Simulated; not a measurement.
The system is Cu.

```
Cu
1.0
     1.21846   -3.97638    0.00000
     1.21846    3.97638    0.00000
     0.00000    0.00000    2.47550
Cu
2
Direct
  0.86613 0.13387 0.75000
  0.13387 0.86613 0.25000
```

This isn't the form of Cu at room conditions, which is fcc.

Base run:

- Program: an electronic-structure code
- Functional: r2SCAN
- Potentials or basis: all-electron LAPW, scalar-relativistic
- Cutoff: 329 eV (chosen from the basis error)
- Basis error allowed: 0.001 eV/atom
- k mesh: 11 × 11 × 11
- Occupations: fermi-dirac, width 0.05 eV
- Spin: no spin polarisation

Its results: pressure 0.2 GPa; largest force 0.006 eV/Å.

**Question.** The run is repeated on the same cell with these changes: functional from r2SCAN to LDA. What comes out?

**Answer.** Pressure -7.6 GPa; largest force 0.043 eV/Å.

Timing: of two timed runs behind this, the shorter needed 51 s of wall time and the longer 2.4 min, on one thread of AMD EPYC 7R43 (Zen 3) or Intel Xeon at 2.5 GHz (Skylake/Cascade Lake). Shared hosts; development build.
